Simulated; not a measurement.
## Calculated field gradients at the nuclei for Na₂PH₁₁O₈

The cell is a computed structure from the Materials Project (it need not be an observed phase).

```cif
data_Na2PH11O8
_symmetry_space_group_name_H-M 'Pmn2_1'
_symmetry_Int_Tables_number 31
_cell_length_a 7.1734
_cell_length_b 6.4387
_cell_length_c 9.3105
_cell_angle_alpha 90.000
_cell_angle_beta 90.000
_cell_angle_gamma 90.000
loop_
_atom_site_label
_atom_site_type_symbol
_atom_site_symmetry_multiplicity
_atom_site_Wyckoff_symbol
_atom_site_fract_x
_atom_site_fract_y
_atom_site_fract_z
Na1 Na 2 a 0.5000 0.5024 0.1526
Na3 Na 2 a 0.5000 0.4608 0.7285
H5 H 2 a 0.5000 0.8983 0.6475
H7 H 4 b 0.7137 0.2179 0.3595
H11 H 4 b 0.6659 0.4515 0.3945
H15 H 4 b 0.8885 0.8137 0.4565
H19 H 4 b 0.7086 0.8518 0.2518
H23 H 4 b 0.7472 0.8661 0.0847
P P 2 a 0.5000 0.8531 0.4980
O29 O 2 a 0.5000 0.6155 0.4844
O31 O 4 b 0.6795 0.9552 0.4370
O35 O 4 b 0.7320 0.3614 0.3248
O39 O 2 a 0.0000 0.7224 0.4597
O41 O 4 b 0.7303 0.7673 0.1647
```

One atom of each set is listed.

The numbers come from a DFT calculation (r2SCAN, plane waves and PAW, scalar-relativistic, 500 eV cutoff, Γ-centred 3×3×3 k-points, Fermi–Dirac smearing 0.02 eV).

Conventions: |V_zz| ≥ |V_yy| ≥ |V_xx|, η = (V_xx − V_yy)/V_zz, C_Q = eQV_zz/h. ν_Q = 3|C_Q|/[2I(2I − 1)].

²³Na: I = 3/2, Q = 104.0 mb; ²H: I = 1, Q = 2.858 mb; ¹⁷O: I = 5/2, Q = -25.58 mb. Q values from Pyykkö, Mol. Phys. 116, 1328 (2018).

```tsv
site	atoms	first shell	C_Q (MHz)	η	ν_Q (MHz)
Na1	2	5 O at 2.31–2.48 Å	-1.78	0.96	0.892
Na3	2	6 O at 2.41–2.50 Å	1.30	0.56	0.650
H5	2	1 P at 1.42 Å	0.107	0.00	0.161
H7	4	1 O at 0.99 Å; also 1 O at 1.86 Å	0.227	0.13	0.341
H11	4	1 O at 0.99 Å; also 1 O at 1.80 Å	0.215	0.13	0.323
H15	4	1 O at 0.99 Å; also 1 O at 1.76 Å	0.210	0.12	0.315
H19	4	1 O at 0.99 Å; also 1 O at 1.86 Å	0.223	0.13	0.335
H23	4	1 O at 0.99 Å; also 1 O at 1.87 Å	0.229	0.13	0.343
O29	2	1 P at 1.54 Å; also 2 H at 1.80 Å, 2 Na at 2.48–3.17 Å	-4.96	0.09	0.743
O31	4	1 P at 1.55 Å; also 4 H at 1.76–1.87 Å	-4.89	0.24	0.733
O35	4	2 H at 0.99 Å, angle 106°; also 2 Na at 2.41–2.48 Å	8.46	0.85	1.27
O39	2	2 H at 0.99 Å, angle 107°; also 2 Na at 2.31–2.46 Å	7.94	0.90	1.19
O41	4	2 H at 0.99 Å, angle 106°; also 2 Na at 2.38–2.50 Å	8.57	0.84	1.28
```

At H7, H11, H15, H19 and H23 V_zz points along its bond to O (within 2°) in each case. At H5, O29 and O31 V_zz points along its bond to P (within 1°) in each case.

P has no stable isotope with a ground-state quadrupole moment in the table, so these sites are left out.

The largest force is 0.7 eV/Å, so the atoms aren't at the calculated equilibrium and relaxing them would move these values. The lattice is static: at room temperature water may turn and average the couplings of its hydrogen. Where η is near 1 the sign of V_zz means little.

The run behind this (44 atoms in its input) needed 1.7 min of wall time on one thread of Intel Xeon Platinum 8488C (Sapphire Rapids). Command: `dft run input.yaml --threads 1 --pin off --max-ram 2560MiB --backend cpu --events-out ev --progress --plain --runs-dir out`. The host was shared with other jobs. The program was a development build.
